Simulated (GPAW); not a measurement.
Crystal: InRh.

```
In Rh
1.0
     3.19600    0.00000    0.00000
     0.00000    3.19600    0.00000
     0.00000    0.00000    3.19600
In Rh
1 1
Direct
  0.50000 0.50000 0.50000
  0.00000 0.00000 0.00000
```

```yaml
Program: GPAW 26.7.0
Task: relaxation of cell and atoms
Functional: PBEsol
Dispersion: D3(BJ)
Potentials_or_basis: PAW data sets generated in the run's folder for this functional
Cutoff: 600 eV
Basis: pw
k_mesh: 8 × 8 × 8
Occupations: fermi-dirac, width 0.05 eV
Spin: no spin polarisation
```

At the start: pressure -5.9 GPa; volume 16.32 Å³/atom.

Task: Where does the relaxation end?

Result: Over 4 steps the energy falls by 10.1 meV/atom and the volume is 15.79 Å³/atom (-3.3 %); space group Pm-3m (No. 221, to 0.05 Å).

The path:
| step | energy change (eV) | largest force (eV/Å) | pressure (GPa) | volume (Å³) |
| --- | --- | --- | --- | --- |
| 1 | 0.0000 | 0.0000 | -5.85 | 32.65 |
| 2 | -0.0125 | 0.0000 | -3.73 | 32.23 |
| 3 | -0.0202 | 0.0000 | 0.20 | 31.54 |
| 4 | -0.0203 | 0.0000 | -0.01 | 31.57 |

Final structure:
```
In Rh
1.0
     3.16059    0.00000    0.00000
     0.00000    3.16059    0.00000
     0.00000    0.00000    3.16059
In Rh
1 1
Direct
  0.50000 0.50000 0.50000
  0.00000 0.00000 0.00000
```

Caveat: the real-space grid changes only in steps as the cell moves; pairwise dispersion overbinds metals, which lowers pressure and volume.

The PBEsol+D3(BJ) cell relaxation behind this (2 atoms in its input) needed 74 s (wall time) on one thread of Arm Neoverse V1. The host was shared, so the time is rough.
